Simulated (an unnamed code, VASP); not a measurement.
Two plane-wave programs on SiO2

Contents of INCAR:

```
SYSTEM = SiO2
PREC = Accurate ; ENCUT = 600
EDIFF = 1E-7 ; ISMEAR = 0
SIGMA = 0.02 ; LREAL = .False.
LASPH = .True. ; NELM = 100
ALGO = Fast ; ISIF = 3
LWAVE = .False. ; LCHARG = .False.
GGA = PE ; IVDW = 12
IBRION = 2 ; NSW = 70
EDIFFG = -0.02
```

KPOINTS

```
regular mesh
0
Gamma
  6 6 4
  0 0 0
```

Contents of POSCAR:

```
SiO2
1.0
    4.9738876677     -0.0000000029      0.0000000000
   -2.4869438313      4.3075130773      0.0000000000
    0.0000000000      0.0000000000      5.4796199705
Si O
3 6
Direct
    0.5290284576      0.5290284576      0.0000000000
    0.0000000000      0.4709715424      0.6666666667
    0.4709715424      0.0000000000      0.3333333333
    0.2669322089      0.4140807775      0.7858959966
    0.5859192225      0.8528514314      0.1192293299
    0.1471485686      0.7330677911      0.4525626633
    0.4140807775      0.2669322089      0.2141040034
    0.7330677911      0.1471485686      0.5474373367
    0.8528514314      0.5859192225      0.8807706701
```

Input for the unnamed code:

```yaml
crystal:
  lattice:
    - [4.9738876677, -2.9e-09, 0.0]
    - [-2.4869438313, 4.3075130773, 0.0]
    - [0.0, 0.0, 5.4796199705]
  atoms:
    - { symbol: Si, position: [0.5290284576, 0.5290284576, 0.0] }
    - { symbol: Si, position: [0.0, 0.4709715424, 0.6666666667] }
    - { symbol: Si, position: [0.4709715424, 0.0, 0.3333333333] }
    - { symbol: O, position: [0.2669322089, 0.4140807775, 0.7858959966] }
    - { symbol: O, position: [0.5859192225, 0.8528514314, 0.1192293299] }
    - { symbol: O, position: [0.1471485686, 0.7330677911, 0.4525626633] }
    - { symbol: O, position: [0.4140807775, 0.2669322089, 0.2141040034] }
    - { symbol: O, position: [0.7330677911, 0.1471485686, 0.5474373367] }
    - { symbol: O, position: [0.8528514314, 0.5859192225, 0.8807706701] }
basis:
  ecutwfc: 420
kpoints:
  mp_grid: { grid: [6, 6, 4] }
hamiltonian:
  xc: pbe
  dispersion: d3bj
scf:
  occupations: { method: gaussian, width: 0.02 }
output:
  forces: true
  stress: true
  eigenvalues: true
relax:
  adjacent_minimum: "off"
  f_tol: 0.02
  max_steps: 50
  cell: { stress_tol: 0.1 }
```

The cell comes from a database or a generator and needn't be the stable form of this composition.

Alike in both runs: task relaxation of cell and atoms; functional PBE; dispersion D3(BJ); k mesh 6 × 6 × 4; occupations gaussian, width 0.02 eV; no spin polarisation.

```csv
,VASP,unnamed code
version,VASP 6.6.1,unnamed code
potentials or method,"VASP PAW PBE potentials, release 64 (Si, O)","scalar-relativistic, plane waves, PAW"
plane-wave cutoff (eV),600,420
valence electrons in the cell,48,48
```

VASP gave:

```
gap on the k mesh at the Fermi level, each at its own relaxed structure (eV) : 5.85
relaxed volume (Å³/atom)                                                     : 12.55
relaxed cell length with the largest relative difference (Å)                 : 4.902
energy change over the relaxation (meV/atom)                                 : -2
```

Task: Which values does the unnamed code return?

Result: gap on the k mesh at the Fermi level, each at its own relaxed structure (eV): 5.83; relaxed volume (Å³/atom): 12.63; relaxed cell length with the largest relative difference (Å): 4.919; energy change over the relaxation (meV/atom): -2.

A k mesh can miss the band edges. A hybrid or GW would open this gap; PBE tends to underestimate it.

How long it took:

- unnamed code: 52 s of wall time on 1 thread of an Arm Neoverse V2, started by `dft run input.yaml --threads 1 --pin off --max-ram 2560MiB --backend cpu --events-out ev --progress --plain --runs-dir out`.

Each run was timed once on a shared host, so it is rough. The unnamed code's time covers its whole relaxation, of 7 steps. The unnamed code was a development build.
